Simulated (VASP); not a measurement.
# MgZnO2 (P3m1) in VASP: further runs

The runs below take MgZnO2 through single point, with PBE.

Program: VASP 6.6.1. These are calculated values, not measurements. Logs are shortened: lines on timing, memory, paths and dates and some standing lists are left out, and cuts for length are marked.

## 1. Starting point

It takes space group P3m1 (No. 156, trigonal). The conventional cell has a = 3.261 Å, b = 3.261 Å, c = 5.129 Å, α = 90.00°, β = 90.00°, γ = 120.00°. Mg (site symmetry 3m) has 4 O at 1.96 to 1.98 Å as nearest neighbours. Zn (site symmetry 3m) is surrounded by 4 O at 1.98 Å. O (site symmetry 3m) is surrounded by 3 Zn at 1.98 Å and 1 Mg at 1.98 Å. Around O (site symmetry 3m) lie 3 Mg at 1.96 Å and 1 Zn at 1.98 Å.

The cell comes from a database or a generator and needn't be the stable form of this composition.

## 2. Single point, PBE

INCAR reads:

```
ALGO = Fast
EDIFF = 1E-6
ENCUT = 520
GGA = PE
ISIF = 2
ISMEAR = -1
LASPH = True
LCHARG = True
LELF = True
LREAL = False
LVHAR = True
LWAVE = False
NBANDS = 21
NELM = 100
PREC = Accurate
SIGMA = 0.02
```

KPOINTS reads:

```
k-points
0
Gamma
  12 12 6
```

POSCAR reads:

```
MgZnO2
1.0
    3.2606956283      0.0000000000      0.0000000000
   -1.6303478142      2.8238452481      0.0000000000
    0.0000000000      0.0000000000      5.1291429081
Mg Zn O
1 1 2
Direct
    0.3333333333      0.6666666667      0.4967933987
    0.6666666667      0.3333333333      0.0029107432
    0.3333333333      0.6666666667      0.8835121048
    0.6666666667      0.3333333333      0.3887837534
```

Potentials or basis: VASP PAW PBE potentials, release 64 (Mg, Zn, O).

Launch:

```sh
cat potpaw_PBE.64/Mg/POTCAR potpaw_PBE.64/Zn/POTCAR potpaw_PBE.64/O/POTCAR > POTCAR
mpirun -np 1 vasp_std > vasp.out
```

OUTCAR:

```text
EDIFF = 1E-6
   ENCUT = 520
   GGA = PE
   ISIF = 2
   ISMEAR = -1
   LASPH = True
   LREAL = False
   NELM = 100
   PREC = Accurate

 ion  position               nearest neighbor table
   1  0.333  0.667  0.497-   4 1.96   4 1.96   4 1.96   3 1.98   2 3.16   2 3.16   2 3.16   2 3.21
                             2 3.21   2 3.21
   2  0.667  0.333  0.003-   4 1.98   3 1.98   3 1.98   3 1.98   1 3.16   1 3.16   1 3.16   1 3.21
                             1 3.21   1 3.21
   3  0.333  0.667  0.884-   2 1.98   2 1.98   2 1.98   1 1.98
   4  0.667  0.333  0.389-   1 1.96   1 1.96   1 1.96   2 1.98

  LATTYP: Found a hexagonal cell.
 ALAT       =     3.2606956283
 C/A-ratio  =     1.5730210645

  Lattice vectors:

 A1 = (   3.2606956283,   0.0000000000,   0.0000000000)
 A2 = (  -1.6303478142,   2.8238452481,   0.0000000000)
 A3 = (   0.0000000000,   0.0000000000,   5.1291429081)

Analysis of symmetry for initial positions (statically):
=====================================================================
 Subroutine PRICEL returns:
 Original cell was already a primitive cell.

 Routine SETGRP: Setting up the symmetry group for a
 hexagonal supercell.

 Subroutine GETGRP returns: Found  6 space group operations
 (whereof  6 operations were pure point group operations)
 out of a pool of 24 trial point group operations.

The static configuration has the point symmetry C_3v.

Analysis of symmetry for dynamics (positions and initial velocities):
=====================================================================
 Subroutine PRICEL returns:
 Original cell was already a primitive cell.

 Routine SETGRP: Setting up the symmetry group for a
 hexagonal supercell.

 Subroutine GETGRP returns: Found  6 space group operations
 (whereof  6 operations were pure point group operations)
 out of a pool of 24 trial point group operations.

The dynamic configuration has the point symmetry C_3v.

 Subroutine INISYM returns: Found  6 space group operations
 (whereof  6 operations are pure point group operations),
 and found     1 'primitive' translations

----------------------------------------------------------------------------------------

                                     Primitive cell

  volume of cell :      47.2276

  direct lattice vectors                    reciprocal lattice vectors
     3.260695628  0.000000000  0.000000000     0.306683025  0.177063527  0.000000000
    -1.630347814  2.823845248  0.000000000     0.000000000  0.354127054  0.000000000
     0.000000000  0.000000000  5.129142908     0.000000000  0.000000000  0.194964347

  length of vectors
     3.260695628  3.260695628  5.129142908     0.354127054  0.354127054  0.194964347

  position of ions in fractional coordinates (direct lattice)
     0.333333333  0.666666667  0.496793399
     0.666666667  0.333333333  0.002910743
     0.333333333  0.666666667  0.883512105
     0.666666667  0.333333333  0.388783753

  ion indices of the primitive-cell ions
   primitive index   ion index
                 1           1
                 2           2
                 3           3
                 4           4

----------------------------------------------------------------------------------------

 KPOINTS: k-points

Automatic generation of k-mesh.
 Grid dimensions read from file:
 generate k-points for:   12   12    6

 Generating k-lattice:

  Cartesian coordinates                     Fractional coordinates (reciprocal lattice)
     0.025556919  0.014755294  0.000000000     0.083333333  0.000000000  0.000000000
     0.000000000  0.029510588  0.000000000     0.000000000  0.083333333  0.000000000
     0.000000000  0.000000000  0.032494058     0.000000000  0.000000000  0.166666667

  Length of vectors
     0.029510588  0.029510588  0.032494058

  Shift w.r.t. Gamma in fractional coordinates (k-lattice)
     0.000000000  0.000000000  0.000000000

 Subroutine IBZKPT returns following result:
 ===========================================

 Found    100 irreducible k-points:

 Following reciprocal coordinates:
            Coordinates               Weight
  0.000000  0.000000  0.000000      1.000000
  0.083333 -0.000000  0.000000      6.000000
  0.166667 -0.000000  0.000000      6.000000
  0.250000 -0.000000  0.000000      6.000000
  0.333333 -0.000000  0.000000      6.000000
  0.416667 -0.000000  0.000000      6.000000
[... 16 lines left out ...]
  0.166667 -0.000000  0.166667      6.000000
  0.000000  0.166667  0.166667      6.000000
 [... further k-points ...]
   k-points           NKPTS =    100   k-points in BZ     NKDIM =    100   number of bands    NBANDS=     21
   number of dos      NEDOS =    301   number of ions     NIONS =      4
   total plane-waves  NPLWV =  23040
   dimension x,y,z NGX =    24 NGY =   24 NGZ =   40
   dimension x,y,z NGXF=    48 NGYF=   48 NGZF=   80
   ions per type =               1   1   2
   NGX,Y,Z   is equivalent  to a cutoff of  12.24, 12.24, 12.96 a.u.
   NGXF,Y,Z  is equivalent  to a cutoff of  24.47, 24.47, 25.93 a.u.
 SYSTEM =  unknown system
   PREC   = accura    normal or accurate (medium, high low for compatibility)
   ISTART =      0    job   : 0-new  1-cont  2-samecut
   ICHARG =      2    charge: 1-file 2-atom 10-const
   ISPIN  =      1    spin polarized calculation?
   LNONCOLLINEAR =      F non collinear calculations
   LSORBIT =      F    spin-orbit coupling
   LASPH  =      T    aspherical Exc in radial PAW
   ENCUT  =  520.0 eV  38.22 Ry    6.18 a.u.   6.06  6.06  9.54*2*pi/ulx,y,z
   NELM   =    100;   NELMIN=  2; NELMDL= -5     # of ELM steps
   EDIFF  = 0.1E-05   stopping-criterion for ELM
   LREAL  =      F    real-space projection
   EDIFFG = 0.1E-04   stopping-criterion for IOM
   NSW    =      0    number of steps for IOM
   IBRION =     -1    ionic relax: 0-MD 1-quasi-New 2-CG
   NFREE  =      0    steps in history (QN), initial steepest desc. (CG)
   ISIF   =      2    stress and relaxation
   ISYM   =      2    0-nonsym 1-usesym 2-fastsym
   POTIM  = 0.5000    time-step for ionic-motion
   TEBEG  =    0.0;   TEEND  =   0.0 temperature during run
   PSTRESS=    0.0 pullay stress
   NELECT =      26.0000    total number of electrons
   NUPDOWN=      -1.0000    fix difference up-down
   EMIN   =  10.00;   EMAX   =-10.00  energy-range for DOS
   EFERMI =   0.00;   METHOD = LEGACY
   ISMEAR =    -1;   SIGMA  =   0.02  broadening in eV -4-tet -1-fermi 0-gaus
   EFERMI_NEDOS =   21; number of points for ismear=-14 and -15
   IALGO  =     68    algorithm
   IMIX   =      4    mixing-type and parameters
     AMIX     =   0.40;   BMIX     =  1.00
     AMIX_MAG =   1.60;   BMIX_MAG =  1.00
  volume/ion in A,a.u.               =      11.81        79.68
  Fermi-wavevector in a.u.,A,eV,Ry     =   1.341737  2.535515 24.493988  1.800257
  Thomas-Fermi vector in A             =   2.469946
   LORBIT       =      0    0 simple, 1 ext, 2 COOP (PROOUT), +10 PAW based schemes
   GGA     = PE    functional components
   LHFCALC =     F    Hartree Fock is set to
   AEXX    =    0.0000 exact exchange contribution
   IVDW    =     0    specifies the selected vdW correction
   LEPSILON=     F    determine dielectric tensor
   LRPA    =     F    only Hartree local field effects (RPA)
 non-spin polarized calculation
 RMM-DIIS sequential band-by-band and
  energy-cutoff  :      520.00
  volume of cell :       47.23
 maximum number of plane-waves:      1296
   NGX = 13   NGY = 13   NGZ = 19

 number of electron      26.0000029 magnetization

 Free energy of the ion-electron system (eV)
  ---------------------------------------------------
  ext. energy  EPLUGINS =         0.00000000
  ---------------------------------------------------
  free energy    TOTEN  =       -20.69099406 eV

  energy without entropy =      -20.69099406  energy(sigma->0) =      -20.69099406

 E-fermi :   1.8572     XC(G=0): -10.3412

 val. band max:        1.3982533597   @ k =   0.0000   0.0000   0.0000
 cond. band min:       3.2044071415   @ k =   0.0000   0.0000   0.0000
 fundamental gap:      1.8061537818
 Fermi energy:         1.8572093839

 k-point     1 :       0.0000    0.0000    0.0000
  band No.  band energies     occupation
      1     -16.0366      2.00000
      2     -15.1937      2.00000
      3      -3.8194      2.00000
      4      -3.8194      2.00000
      5      -3.4876      2.00000
      6      -2.9713      2.00000
[... 13 lines left out ...]
     20      16.5540      0.00000
     21      17.0059      0.00000

 k-point     2 :       0.0833   -0.0000    0.0000
  band No.  band energies     occupation
      1     -16.0001      2.00000
      2     -15.1779      2.00000
      3      -3.8417      2.00000
      4      -3.7904      2.00000
      5      -3.4505      2.00000
      6      -2.9696      2.00000
[... 13 lines left out ...]
     20      16.6629      0.00000
     21      17.2699      0.00000

 k-point     3 :       0.1667   -0.0000    0.0000
  band No.  band energies     occupation
      1     -15.8968      2.00000
      2     -15.1358      2.00000
      3      -3.8929      2.00000
      4      -3.7099      2.00000
      5      -3.3645      2.00000
      6      -2.9671      2.00000
[... 13 lines left out ...]
     20      16.3152      0.00000
     21      16.7277      0.00000

 k-point     4 :       0.2500   -0.0000    0.0000
  band No.  band energies     occupation
      1     -15.7479      2.00000
      2     -15.0822      2.00000
      3      -3.9401      2.00000
      4      -3.5974      2.00000
      5      -3.2793      2.00000
      6      -2.9636      2.00000
[... 13 lines left out ...]
     20      15.1870      0.00000
     21      16.4823      0.00000

 k-point     5 :       0.3333   -0.0000    0.0000
  band No.  band energies     occupation
      1     -15.5866      2.00000
      2     -15.0354      2.00000
      3      -3.9539      2.00000
      4      -3.4856      2.00000
      5      -3.2216      2.00000
      6      -2.9534      2.00000
[... 13 lines left out ...]
     20      15.0882      0.00000
     21      16.4282      0.00000

 k-point     6 :       0.4167   -0.0000    0.0000
  band No.  band energies     occupation
      1     -15.4563      2.00000
      2     -15.0099      2.00000
      3      -3.9323      2.00000
      4      -3.4088      2.00000
      5      -3.1838      2.00000
      6      -2.9279      2.00000
[... 13 lines left out ...]
     20      14.9021      0.00000
     21      16.5278      0.00000

 k-point     7 :       0.5000   -0.0000    0.0000
  band No.  band energies     occupation
      1     -15.4044      2.00000
      2     -15.0038      2.00000
      3      -3.9146      2.00000
      4      -3.3827      2.00000
      5      -3.1651      2.00000
      6      -2.8993      2.00000
[... 13 lines left out ...]
     20      14.8239      0.00000
     21      16.5795      0.00000
[... 291 lines left out ...]
      1     -15.9953      2.00000
      2     -15.2410      2.00000
      3      -3.8200      2.00000
      4      -3.8200      2.00000
      5      -3.6407      2.00000
      6      -2.7538      2.00000
[... 13 lines left out ...]
     20      16.4065      0.00000
     21      16.4065      0.00000

 k-point    21 :       0.0833   -0.0000    0.1667
  band No.  band energies     occupation
      1     -15.9598      2.00000
      2     -15.2234      2.00000
      3      -3.8436      2.00000
      4      -3.7906      2.00000
      5      -3.6097      2.00000
      6      -2.8608      2.00000
[... 13 lines left out ...]
     20      16.2664      0.00000
     21      16.5158      0.00000

 k-point    22 :       0.0000    0.0833    0.1667
  band No.  band energies     occupation
      1     -15.9598      2.00000
      2     -15.2234      2.00000
      3      -3.8447      2.00000
      4      -3.7918      2.00000
      5      -3.6091      2.00000
      6      -2.8607      2.00000
[... 13 lines left out ...]
     20      16.3897      0.00000
     21      16.7685      0.00000

 k-point    23 :       0.1667   -0.0000    0.1667
  band No.  band energies     occupation
      1     -15.8602      2.00000
      2     -15.1760      2.00000
      3      -3.8986      2.00000
      4      -3.7099      2.00000
      5      -3.5229      2.00000
      6      -2.9506      2.00000
[... 13 lines left out ...]
     20      15.9317      0.00000
     21      16.2878      0.00000

 k-point    24 :       0.0000    0.1667    0.1667
  band No.  band energies     occupation
      1     -15.8603      2.00000
      2     -15.1759      2.00000
      3      -3.9032      2.00000
      4      -3.7122      2.00000
      5      -3.5281      2.00000
      6      -2.9471      2.00000
[... 13 lines left out ...]
     20      16.1874      0.00000
     21      17.0180      0.00000

 [... further k-points ...]

------------------------ aborting loop because EDIFF is reached ----------------------------------------

  FORCE on cell =-STRESS in cart. coord.  units (eV):
  Direction    XX          YY          ZZ          XY          YZ          ZX
  --------------------------------------------------------------------------------------
  -------------------------------------------------------------------------------------
  Total        1.5399374      1.5399374      1.5179059     -0.0000000      0.0000000      0.0000000
  in kB       52.2417480     52.2417480     51.4943376     -0.0000000      0.0000000      0.0000000
  external PRESSURE =      51.9926112 kB  Pullay stress =       0.0000000 kB

 VOLUME and BASIS-vectors are now :
 -----------------------------------------------------------------------------
  energy-cutoff  :      520.00
  volume of cell :       47.23
      direct lattice vectors                 reciprocal lattice vectors
     3.260695628  0.000000000  0.000000000     0.306683025  0.177063527  0.000000000
    -1.630347814  2.823845248  0.000000000     0.000000000  0.354127054  0.000000000
     0.000000000  0.000000000  5.129142908     0.000000000  0.000000000  0.194964347

 POSITION                                       TOTAL-FORCE (eV/Angst)
 -----------------------------------------------------------------------------------
     -0.00000      1.88256      2.54812         0.000000      0.000000     -0.021285
      1.63035      0.94128      0.01493         0.000000      0.000000     -0.001829
     -0.00000      1.88256      4.53166        -0.000000     -0.000000     -0.145347
      1.63035      0.94128      1.99413         0.000000     -0.000000      0.168461
 -----------------------------------------------------------------------------------
    total drift:                               -0.000003      0.000001      0.001826

  FREE ENERGIE OF THE ION-ELECTRON SYSTEM (eV)
  ---------------------------------------------------
  free  energy   TOTEN  =       -20.6909940633 eV

  energy  without entropy=      -20.6909940633  energy(sigma->0) =      -20.69099406
```

It took 2.3 min on 1 thread of Intel Xeon Platinum 8375C at 2.90GHz (Ice Lake), shared host; peak memory 0.23 GiB.

What came out:

```yaml
Free_energy: -20.6910 eV
Pressure: 5.2 GPa
Largest_force: 0.168 eV/Å
Band_gap_on_the_k_mesh: 1.81 eV, direct
```

Forces on the atoms (eV/Å):
```
Mg   0.000  0.000 -0.021
Zn   0.000  0.000 -0.002
O    0.000  0.000 -0.145
O    0.000  0.000  0.168
```

Levels at points of the mesh, in eV from the valence-band top:
```csv
k point,band 9,band 10,band 11,band 12,band 13,band 14,band 15,band 16,band 17,band 18
"(0.00, 0.00, 0.00)",-1.35,-1.35,-0.23,0.00,0.00,1.81,6.83,9.01,13.36,13.36
"(0.50, 0.00, 0.00)",-2.82,-2.53,-2.02,-1.30,-0.80,6.59,7.28,7.82,9.96,12.01
"(0.00, 0.00, 0.50)",-1.36,-1.26,-1.26,-0.05,-0.05,3.94,5.06,11.35,11.52,13.10
"(0.50, 0.00, 0.50)",-2.99,-1.75,-1.69,-1.08,-0.79,6.16,6.57,8.80,10.10,11.42
```

## 3. Single point, PBE (uniaxial_x strain +0.7%)

INCAR reads:

```
SYSTEM = MgZnO2
  ALGO = Fast
  EDIFF = 1E-7
  ENCUT = 520
  GGA = PE
  ISIF = 2
  ISMEAR = -1
  LASPH = .True.
  LCHARG = .True.
  LELF = .True.
  LREAL = .False.
  LVHAR = .True.
  LWAVE = .False.
  NBANDS = 21
  NELM = 100
  PREC = Accurate
  SIGMA = 0.02
```

KPOINTS reads:

```
k-points
0
Gamma
  12 12 6
  0 0 0
```

POSCAR reads:

```
MgZnO2
1.0
    3.2844987064      0.0000000000      0.0000000000
   -1.6422493532      2.8238452481      0.0000000000
    0.0000000000      0.0000000000      5.1291429081
Mg Zn O
1 1 2
Direct
    0.3329455769      0.6658911539      0.4963409003
    0.6671219663      0.3342439326      0.0024204495
    0.3325749070      0.6651498140      0.8840984582
    0.6673575498      0.3347150995      0.3891401922
```

Potentials or basis: VASP PAW PBE potentials, release 64 (Mg, Zn, O).

Launch:

```sh
cat potpaw_PBE.64/Mg/POTCAR potpaw_PBE.64/Zn/POTCAR potpaw_PBE.64/O/POTCAR > POTCAR
mpirun -np 1 vasp_std > vasp.out
```

OUTCAR:

```text
SYSTEM = MgZnO2
   EDIFF = 1E-7
   ENCUT = 520
   GGA = PE
   ISIF = 2
   ISMEAR = -1
   LASPH = .True.
   LREAL = .False.
   NELM = 100
   PREC = Accurate

 ion  position               nearest neighbor table
   1  0.333  0.666  0.496-   4 1.97   4 1.97   4 1.97   3 1.99   2 3.16   2 3.16   2 3.16   2 3.21
                             2 3.21   2 3.21
   2  0.667  0.334  0.002-   4 1.98   3 1.98   3 1.98   3 1.98   1 3.16   1 3.16   1 3.16   1 3.21
                             1 3.21   1 3.21
   3  0.333  0.665  0.884-   2 1.98   2 1.98   2 1.98   1 1.99
[... 782 lines left out ...]
  --------------------------------------------------------------------------------------
  -------------------------------------------------------------------------------------
  Total        1.1198896      1.3052307      1.3064771      0.0000000     -0.0012608      0.0000000
  in kB       37.7164677     43.9585221     44.0004968      0.0000000     -0.0424625      0.0000000
  external PRESSURE =      41.8918289 kB  Pullay stress =       0.0000000 kB

 VOLUME and BASIS-vectors are now :
 -----------------------------------------------------------------------------
  energy-cutoff  :      520.00
  volume of cell :       47.57
      direct lattice vectors                 reciprocal lattice vectors
     3.284498706  0.000000000  0.000000000     0.304460464  0.177063527  0.000000000
    -1.642249353  2.823845248  0.000000000     0.000000000  0.354127054  0.000000000
     0.000000000  0.000000000  5.129142908     0.000000000  0.000000000  0.194964347

 POSITION                                       TOTAL-FORCE (eV/Angst)
 -----------------------------------------------------------------------------------
     -0.00000      1.88037      2.54580        -0.000000     -0.001246     -0.019755
      1.64225      0.94385      0.01241         0.000000      0.002045     -0.001052
      0.00000      1.87828      4.53467         0.000000     -0.002913     -0.144385
      1.64225      0.94518      1.99596         0.000000      0.002114      0.165192
 -----------------------------------------------------------------------------------
    total drift:                               -0.000003      0.000014      0.002106

  FREE ENERGIE OF THE ION-ELECTRON SYSTEM (eV)
  ---------------------------------------------------
  free  energy   TOTEN  =       -20.7009773388 eV

  energy  without entropy=      -20.7009773388  energy(sigma->0) =      -20.70097734
```

stdout:

```text
POSCAR found type information on POSCAR MgZnO
 POSCAR found :  3 types and       4 ions
 scaLAPACK will be used
 LDA part: xc-table for (Slater+PW92), standard interpolation
 POSCAR, INCAR and KPOINTS ok, starting setup
 FFT: planning ... GRIDC
 FFT: planning ... GRID_SOFT
 FFT: planning ... GRID
 WAVECAR not read
 entering main loop
WARNING in EDDRMM: call to ZHEGV failed, returncode =   8  4     21
WARNING in EDDRMM: call to ZHEGV failed, returncode =   8  4     21
```

Run time: 5.3 min. Hardware: 1 thread of Intel Xeon Platinum 8375C at 2.90GHz (Ice Lake), shared host; peak memory 0.35 GiB.

Results:

* Free energy: -20.7010 eV
* Pressure: 4.2 GPa
* Largest force: 0.165 eV/Å
* Band gap on the k mesh: 1.78 eV, direct

Forces on the atoms (eV/Å):
```
Mg   0.000 -0.001 -0.020
Zn   0.000  0.002 -0.001
O    0.000 -0.003 -0.144
O    0.000  0.002  0.165
```

A k mesh can miss the band edges.
